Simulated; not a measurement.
# ScCuO2, a database entry at a rescaled volume

```
Cu Sc O
1.0
     1.63259    2.82774    0.00000
    -1.63259    2.82774   11.54626
     3.26519    0.00000   11.54626
Cu Sc O
4 4 8
Direct
  0.37500 0.29170 0.95830
  0.87500 0.79170 0.45830
  0.12495 0.20835 0.54165
  0.62495 0.70835 0.04165
  0.00000 0.00000 0.00000
  0.50000 0.50000 0.50000
  0.25000 0.75000 0.75000
  0.75000 0.25000 0.25000
  0.45515 0.21155 0.87814
  0.95515 0.71154 0.37815
  0.20511 0.12820 0.46149
  0.70510 0.62819 0.96149
  0.29485 0.37185 0.03846
  0.79485 0.87186 0.53846
  0.04489 0.28851 0.62181
  0.54490 0.78851 0.12180
```

Method: PBE, with U_eff = 1.21 eV on Cu d (all-electron-ortho-atomic projectors), no spin polarisation; PAW, plane waves to 420 eV, 6×6×6 Γ-centred mesh, fermi-dirac occupations (width 0.0326 eV), atoms fixed.

**Contacts.** Cu–O at 1.85 Å: least valence density 0.80 e/Å³ and ELF 0.24 there. Sc–O at 2.15 Å: least valence density 0.45 e/Å³ and ELF 0.15 there. Both are smooth PAW fields, read partly inside the augmentation spheres.
**Band edges.** Within 0.7 eV of the edges, the states project mainly on Cu d (68 %) and O p (23 %) below the gap and on Sc d (54 %) and Cu s (14 %) above it.
**Charges.** Bader charges in e: Sc +2.04, Cu +0.54, O -1.29. In the mean Sc gives up most and O takes most.
**Electronic structure.** The gap is 2.52 eV, indirect (the least direct gap found is 2.53 eV). A semilocal functional usually gives too small a gap.

Origin: a database entry at a rescaled volume.

Cost: the run behind this (16 atoms in its input) needed 2.6 min on one thread (processor not recorded). The program was a development build.
